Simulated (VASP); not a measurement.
A calculation with VASP 6.6.1 of Mn (native input, structure from a POSCAR):

The input INCAR:

```
  ALGO = Fast
  EDIFF = 1E-7
  ENCUT = 550
  GGA = PE
  ISIF = 2
  ISMEAR = 0
  ISPIN = 2
  LASPH = True
  LCHARG = False
  LMAXMIX = 4
  LORBIT = 11
  LREAL = False
  LWAVE = False
  MAGMOM = 4
  NELM = 100
  PREC = Accurate
  SIGMA = 0.1
```

File KPOINTS:

```
k-points
0
Gamma
  12 12 12
```

The input POSCAR:

```
Mn
1.0
   -1.5405000000      1.5405000000      1.5405000000
    1.5405000000     -1.5405000000      1.5405000000
    1.5405000000      1.5405000000     -1.5405000000
Mn
1
Direct
    0.0000000000      0.0000000000      0.0000000000
```

Potentials or basis: VASP PAW PBE potentials, release 64 (Mn_GW).

Launch:

```sh
$ cat potpaw_PBE.64/Mn_GW/POTCAR > POTCAR
$ mpirun -np 1 vasp_std > vasp.out
```

This isn't the form of Mn at room conditions, which is a 58-atom cubic cell.

Problem. Write the same calculation in another form: ASE script, structure typed inline.

Solution. As run:

The input run.py:

```python
from ase import Atoms
from ase.calculators.vasp import Vasp
from ase.dft.bandgap import bandgap

atoms = Atoms(
    ['Mn'],
    cell=[[-1.5405, 1.5405, 1.5405], [1.5405, -1.5405, 1.5405], [1.5405, 1.5405, -1.5405]],
    scaled_positions=[[0.0, 0.0, 0.0]],
    pbc=True,
)
atoms.set_initial_magnetic_moments([4.0])
calc = Vasp(
    directory='calc',
    xc='pbe',
    pp='PBE',
    setups={'base': 'minimal', 'Mn': '_GW'},
    prec='Accurate',
    encut=550,
    ediff=1e-06,
    ismear=0,
    sigma=0.1,
    lreal=False,
    lasph=True,
    nelm=100,
    algo='Fast',
    isif=2,
    lwave=False,
    lcharg=False,
    ispin=2,
    lorbit=11,
    lmaxmix=4,
    kpts=[12, 12, 12],
    gamma=True,
    nbands=14,
)
atoms.calc = calc

print('energy (eV):', atoms.get_potential_energy())
print('free energy (eV):', atoms.get_potential_energy(force_consistent=True))
print('forces (eV/A):')
print(atoms.get_forces())
print('stress (eV/A^3, Voigt):', atoms.get_stress())
print('Fermi level (eV):', calc.get_fermi_level())
print('moment (muB):', atoms.get_magnetic_moment())
print('site moments (muB):', atoms.get_magnetic_moments())
gap, top, bottom = bandgap(calc)
print('band gap (eV):', gap, 'from (spin, k, band)', top, 'to', bottom)
```

Potentials or basis: VASP PAW PBE potentials, release 64 (Mn_GW).

Launch:

```sh
$ python run.py
```

Both were run:

|  | native input, structure from a POSCAR | ASE script, structure typed inline |
| --- | --- | --- |
| Pressure | -10.1 GPa | -34.5 GPa |
| Band gap on the k mesh | none (metal or under the smearing width) | none (metal or under the smearing width) |
| Net moment | 3.09 μB per cell | 1.48 μB per cell |
| Site moments | Mn +3.00 μB | Mn +1.48 μB |
| Valence electrons inside the program's atomic spheres | Mn 5.89 | Mn 5.86 |

The two forms don't agree: their energies differ by 37 meV/atom, so a default or the state reached differs between them.

Caveat: the pressure on the cell as given is tens of GPa.

Run times: of two timed runs behind this (PBE single point), the shorter needed 89 s of wall time and the longer 5.2 min, on one MPI rank of Intel Xeon Platinum 8375C (Ice Lake). The hosts were shared with other jobs, which can slow a run.
